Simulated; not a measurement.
**CdTe: levels along high-symmetry lines**

```
Cd Te
1.0
     4.62467    0.00000    0.00000
    -2.31233    4.00508    0.00000
     0.00000    0.00000   10.49998
Cd Te
3 3
Direct
  0.00000 0.49363 0.66667
  0.50637 0.50637 0.00000
  0.49363 0.00000 0.33333
  0.00000 0.49712 0.16667
  0.50288 0.50288 0.50000
  0.49712 0.00000 0.83333
```

Atoms are numbered in the order listed.

The cell is the one relaxed in the Materials Project (mp-1492), not relaxed further here; entries there can be hypothetical.

Spin–orbit coupling is left out, though it moves levels of the heavy atoms by tenths of an eV or more.

Theory: DFT, PBEsol, all-electron LAPW, scalar-relativistic.

Settings: a Γ-centred 9×9×4 k mesh, Fermi–Dirac smearing of 0.03 eV, basis error target 0.5 meV/atom, no spin polarisation.

Points in fractions of the reciprocal vectors of this cell: Γ (0, 0, 0), M (0.5, 0, 0), K (0.333, 0.333, 0), A (0, 0, 0.5), L (0.5, 0, 0.5), H (0.333, 0.333, 0.5). The path joins them by straight lines in the order Γ–M–K–Γ–A–L–H–A–L; legs that retrace an earlier one aren't tabulated. Energies are in eV from the Fermi level.

**Question.** Metal or insulator at this level of theory?

**Answer.** No gap opens: metallic or semimetallic.

**Question.** Tabulate bands 63 to 69, counted from the lowest band of the run, along the path.

**Answer.** 
```json
{"k (1/Å)": "0.00", "point": "Γ", "band 63": "-0.56", "band 64": "-0.56", "band 65": "-0.39", "band 66": "-0.11", "band 67": "-0.07", "band 68": "2.35", "band 69": "2.35"}
{"k (1/Å)": "0.11", "point": "", "band 63": "-0.67", "band 64": "-0.61", "band 65": "-0.48", "band 66": "-0.06", "band 67": "0.46", "band 68": "2.45", "band 69": "2.55"}
{"k (1/Å)": "0.22", "point": "", "band 63": "-0.89", "band 64": "-0.73", "band 65": "-0.64", "band 66": "-0.10", "band 67": "1.12", "band 68": "2.56", "band 69": "2.90"}
{"k (1/Å)": "0.34", "point": "", "band 63": "-1.11", "band 64": "-0.88", "band 65": "-0.81", "band 66": "-0.23", "band 67": "1.54", "band 68": "2.52", "band 69": "2.87"}
{"k (1/Å)": "0.45", "point": "", "band 63": "-1.28", "band 64": "-1.04", "band 65": "-0.96", "band 66": "-0.45", "band 67": "1.65", "band 68": "2.44", "band 69": "2.56"}
{"k (1/Å)": "0.56", "point": "", "band 63": "-1.41", "band 64": "-1.19", "band 65": "-1.06", "band 66": "-0.70", "band 67": "1.60", "band 68": "2.13", "band 69": "2.39"}
{"k (1/Å)": "0.67", "point": "", "band 63": "-1.49", "band 64": "-1.29", "band 65": "-1.09", "band 66": "-0.91", "band 67": "1.55", "band 68": "1.80", "band 69": "2.35"}
{"k (1/Å)": "0.78", "point": "M", "band 63": "-1.52", "band 64": "-1.33", "band 65": "-1.08", "band 66": "-1.01", "band 67": "1.54", "band 68": "1.66", "band 69": "2.34"}
{"k (1/Å)": "0.85", "point": "", "band 63": "-1.47", "band 64": "-1.35", "band 65": "-1.13", "band 66": "-1.08", "band 67": "1.52", "band 68": "1.79", "band 69": "2.33"}
{"k (1/Å)": "0.91", "point": "", "band 63": "-1.45", "band 64": "-1.35", "band 65": "-1.26", "band 66": "-1.18", "band 67": "1.46", "band 68": "2.11", "band 69": "2.32"}
{"k (1/Å)": "0.98", "point": "", "band 63": "-1.60", "band 64": "-1.46", "band 65": "-1.22", "band 66": "-1.21", "band 67": "1.37", "band 68": "2.31", "band 69": "2.52"}
{"k (1/Å)": "1.04", "point": "", "band 63": "-1.68", "band 64": "-1.67", "band 65": "-1.21", "band 66": "-1.11", "band 67": "1.25", "band 68": "2.34", "band 69": "2.88"}
{"k (1/Å)": "1.11", "point": "", "band 63": "-1.90", "band 64": "-1.66", "band 65": "-1.20", "band 66": "-1.05", "band 67": "1.12", "band 68": "2.41", "band 69": "2.97"}
{"k (1/Å)": "1.17", "point": "", "band 63": "-2.08", "band 64": "-1.62", "band 65": "-1.16", "band 66": "-1.04", "band 67": "1.03", "band 68": "2.53", "band 69": "2.84"}
{"k (1/Å)": "1.24", "point": "K", "band 63": "-2.22", "band 64": "-1.60", "band 65": "-1.10", "band 66": "-1.10", "band 67": "0.99", "band 68": "2.67", "band 69": "2.67"}
{"k (1/Å)": "1.37", "point": "", "band 63": "-1.94", "band 64": "-1.65", "band 65": "-1.34", "band 66": "-0.88", "band 67": "1.13", "band 68": "2.47", "band 69": "2.98"}
{"k (1/Å)": "1.50", "point": "", "band 63": "-1.89", "band 64": "-1.60", "band 65": "-1.48", "band 66": "-0.63", "band 67": "1.48", "band 68": "2.48", "band 69": "3.09"}
{"k (1/Å)": "1.63", "point": "", "band 63": "-1.69", "band 64": "-1.65", "band 65": "-1.13", "band 66": "-0.42", "band 67": "1.90", "band 68": "2.65", "band 69": "2.73"}
{"k (1/Å)": "1.75", "point": "", "band 63": "-1.51", "band 64": "-1.19", "band 65": "-0.87", "band 66": "-0.25", "band 67": "2.00", "band 68": "2.44", "band 69": "2.86"}
{"k (1/Å)": "1.88", "point": "", "band 63": "-1.13", "band 64": "-0.79", "band 65": "-0.73", "band 66": "-0.11", "band 67": "1.36", "band 68": "2.56", "band 69": "2.95"}
{"k (1/Å)": "2.01", "point": "", "band 63": "-0.73", "band 64": "-0.62", "band 65": "-0.51", "band 66": "-0.06", "band 67": "0.57", "band 68": "2.47", "band 69": "2.61"}
{"k (1/Å)": "2.14", "point": "Γ", "band 63": "-0.56", "band 64": "-0.56", "band 65": "-0.39", "band 66": "-0.11", "band 67": "-0.07", "band 68": "2.35", "band 69": "2.35"}
{"k (1/Å)": "2.19", "point": "", "band 63": "-0.56", "band 64": "-0.45", "band 65": "-0.40", "band 66": "-0.36", "band 67": "0.18", "band 68": "2.30", "band 69": "2.39"}
{"k (1/Å)": "2.23", "point": "", "band 63": "-0.58", "band 64": "-0.55", "band 65": "-0.39", "band 66": "-0.33", "band 67": "0.45", "band 68": "2.23", "band 69": "2.42"}
{"k (1/Å)": "2.27", "point": "", "band 63": "-0.58", "band 64": "-0.53", "band 65": "-0.40", "band 66": "-0.23", "band 67": "0.71", "band 68": "2.15", "band 69": "2.45"}
{"k (1/Å)": "2.31", "point": "", "band 63": "-0.58", "band 64": "-0.52", "band 65": "-0.42", "band 66": "-0.14", "band 67": "0.95", "band 68": "2.04", "band 69": "2.46"}
{"k (1/Å)": "2.36", "point": "", "band 63": "-0.58", "band 64": "-0.50", "band 65": "-0.43", "band 66": "-0.08", "band 67": "1.18", "band 68": "1.92", "band 69": "2.47"}
{"k (1/Å)": "2.40", "point": "", "band 63": "-0.58", "band 64": "-0.48", "band 65": "-0.45", "band 66": "-0.04", "band 67": "1.40", "band 68": "1.77", "band 69": "2.48"}
{"k (1/Å)": "2.44", "point": "A", "band 63": "-0.58", "band 64": "-0.47", "band 65": "-0.47", "band 66": "-0.03", "band 67": "1.59", "band 68": "1.59", "band 69": "2.48"}
{"k (1/Å)": "2.55", "point": "", "band 63": "-0.64", "band 64": "-0.57", "band 65": "-0.54", "band 66": "-0.17", "band 67": "1.64", "band 68": "1.79", "band 69": "2.71"}
{"k (1/Å)": "2.67", "point": "", "band 63": "-0.83", "band 64": "-0.77", "band 65": "-0.65", "band 66": "-0.45", "band 67": "1.63", "band 68": "2.18", "band 69": "3.14"}
{"k (1/Å)": "2.78", "point": "", "band 63": "-1.05", "band 64": "-0.87", "band 65": "-0.81", "band 66": "-0.71", "band 67": "1.47", "band 68": "2.49", "band 69": "3.07"}
{"k (1/Å)": "2.89", "point": "", "band 63": "-1.25", "band 64": "-1.06", "band 65": "-0.93", "band 66": "-0.90", "band 67": "1.28", "band 68": "2.47", "band 69": "2.93"}
{"k (1/Å)": "3.00", "point": "", "band 63": "-1.40", "band 64": "-1.32", "band 65": "-1.07", "band 66": "-0.93", "band 67": "1.18", "band 68": "2.31", "band 69": "2.79"}
{"k (1/Å)": "3.11", "point": "", "band 63": "-1.46", "band 64": "-1.41", "band 65": "-1.17", "band 66": "-0.95", "band 67": "1.15", "band 68": "2.20", "band 69": "2.73"}
{"k (1/Å)": "3.23", "point": "L", "band 63": "-1.48", "band 64": "-1.44", "band 65": "-1.20", "band 66": "-0.96", "band 67": "1.14", "band 68": "2.17", "band 69": "2.72"}
{"k (1/Å)": "3.29", "point": "", "band 63": "-1.68", "band 64": "-1.58", "band 65": "-1.09", "band 66": "-0.87", "band 67": "1.19", "band 68": "2.20", "band 69": "2.73"}
{"k (1/Å)": "3.36", "point": "", "band 63": "-2.00", "band 64": "-1.83", "band 65": "-1.03", "band 66": "-0.72", "band 67": "1.33", "band 68": "2.27", "band 69": "2.73"}
{"k (1/Å)": "3.42", "point": "", "band 63": "-2.15", "band 64": "-2.07", "band 65": "-1.08", "band 66": "-0.63", "band 67": "1.57", "band 68": "2.34", "band 69": "2.73"}
{"k (1/Å)": "3.49", "point": "", "band 63": "-2.30", "band 64": "-2.16", "band 65": "-1.20", "band 66": "-0.60", "band 67": "1.86", "band 68": "2.38", "band 69": "2.71"}
{"k (1/Å)": "3.55", "point": "", "band 63": "-2.46", "band 64": "-2.21", "band 65": "-1.33", "band 66": "-0.61", "band 67": "2.13", "band 68": "2.39", "band 69": "2.68"}
{"k (1/Å)": "3.61", "point": "", "band 63": "-2.47", "band 64": "-2.30", "band 65": "-1.43", "band 66": "-0.63", "band 67": "2.33", "band 68": "2.40", "band 69": "2.65"}
{"k (1/Å)": "3.68", "point": "H", "band 63": "-2.41", "band 64": "-2.41", "band 65": "-1.46", "band 66": "-0.64", "band 67": "2.41", "band 68": "2.41", "band 69": "2.63"}
{"k (1/Å)": "3.81", "point": "", "band 63": "-2.35", "band 64": "-2.09", "band 65": "-1.36", "band 66": "-0.61", "band 67": "2.20", "band 68": "2.36", "band 69": "2.72"}
{"k (1/Å)": "3.94", "point": "", "band 63": "-2.02", "band 64": "-1.69", "band 65": "-1.14", "band 66": "-0.59", "band 67": "1.87", "band 68": "2.30", "band 69": "2.89"}
{"k (1/Å)": "4.07", "point": "", "band 63": "-1.60", "band 64": "-1.30", "band 65": "-0.93", "band 66": "-0.64", "band 67": "1.66", "band 68": "2.32", "band 69": "3.03"}
{"k (1/Å)": "4.20", "point": "", "band 63": "-1.19", "band 64": "-1.01", "band 65": "-0.78", "band 66": "-0.72", "band 67": "1.64", "band 68": "2.33", "band 69": "3.17"}
{"k (1/Å)": "4.33", "point": "", "band 63": "-0.87", "band 64": "-0.84", "band 65": "-0.67", "band 66": "-0.56", "band 67": "1.71", "band 68": "2.19", "band 69": "3.37"}
{"k (1/Å)": "4.46", "point": "", "band 63": "-0.66", "band 64": "-0.59", "band 65": "-0.57", "band 66": "-0.21", "band 67": "1.66", "band 68": "1.83", "band 69": "2.77"}
{"k (1/Å)": "4.59", "point": "A", "band 63": "-0.58", "band 64": "-0.47", "band 65": "-0.47", "band 66": "-0.03", "band 67": "1.59", "band 68": "1.59", "band 69": "2.48"}
```

The run behind this (6 atoms in its input) needed 1.8 min on 2 threads of Intel Xeon Platinum 8559C (Emerald Rapids), with a peak memory of 1.2 GiB. Command: `dft run input.yaml --threads 2 --pin off --max-ram 8192MiB --backend cpu --events-out ev --progress --plain --runs-dir out`. The host was shared, and the program was a development build.
